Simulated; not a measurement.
# AgF₂: levels along high-symmetry lines

```xyz
6
Lattice="3.3400 0.0000 0.0000 0.0000 4.5700 0.0000 -2.8943 0.0000 4.6286" Properties=species:S:1:pos:R:3 pbc="T T T"
Ag   -1.4472    2.2850    2.3143
Ag    0.0000    0.0000    0.0000
F    -1.4137    3.6560    3.7029
F     0.4122    1.3710    3.2400
F     1.8593    0.9140    0.9257
F     0.0335    3.1990    1.3886
```

Atoms are numbered in the order listed.

The geometry is COD entry 1509319, unchecked; take it as a test cell.

The calculation used DFT, PBE, all-electron LAPW, scalar-relativistic.

Sampling and basis: a Γ-centred 7×5×5 k mesh, Fermi–Dirac smearing of 0.01 eV, basis error target 0.5 meV/atom, no spin polarisation; the mesh is coarse along some axis.

Points in fractions of the reciprocal vectors of this cell: Γ (0, 0, 0), Z (0, 0.5, 0), D (0, 0.5, 0.5), B (0, 0, 0.5), A (-0.5, 0, 0.5), E (-0.5, 0.5, 0.5), C2 (-0.5, 0.5, 0). The path joins them by straight lines in the order Γ–Z–D–B–Γ–A–E–Z–C2; legs that retrace an earlier one aren't tabulated. Energies are in eV from the Fermi level.

Q: List the levels at Γ between -20 and 10 eV.

A: -8.80, -8.71, -7.38, -7.16, -7.08, -6.08, -5.78, -5.43, -4.62, -4.31, -4.29, -4.17, -3.59, -3.47, -3.40, -3.28, -3.02, -2.14, -1.59, -0.45, -0.17, 1.23, 2.74, 8.12, 8.21.

Q: List the levels at Z between -20 and 10 eV.

A: -7.86 (×2), -7.20 (×2), -6.96 (×2), -6.26 (×2), -5.70 (×2), -4.29 (×2), -2.90 (×2), -2.74 (×2), -2.38 (×2), -0.93 (×2), 0.06 (×2), 5.36 (×2), 9.74 (×2).

Q: List the levels at A between -20 and 10 eV.

A: -8.06 (×2), -7.06 (×2), -6.60 (×2), -6.03 (×2), -5.80 (×2), -4.76 (×2), -3.07 (×2), -2.48 (×2), -2.18 (×2), -1.59 (×2), -0.47 (×2), 7.28 (×2).

Q: What is the band gap?

A: None at this level of theory (metallic, semimetallic, or a small gap that the functional closes).

Cost: the run behind this (6 atoms in its input) took 74 s on 2 threads (processor not recorded). The program was a development build.
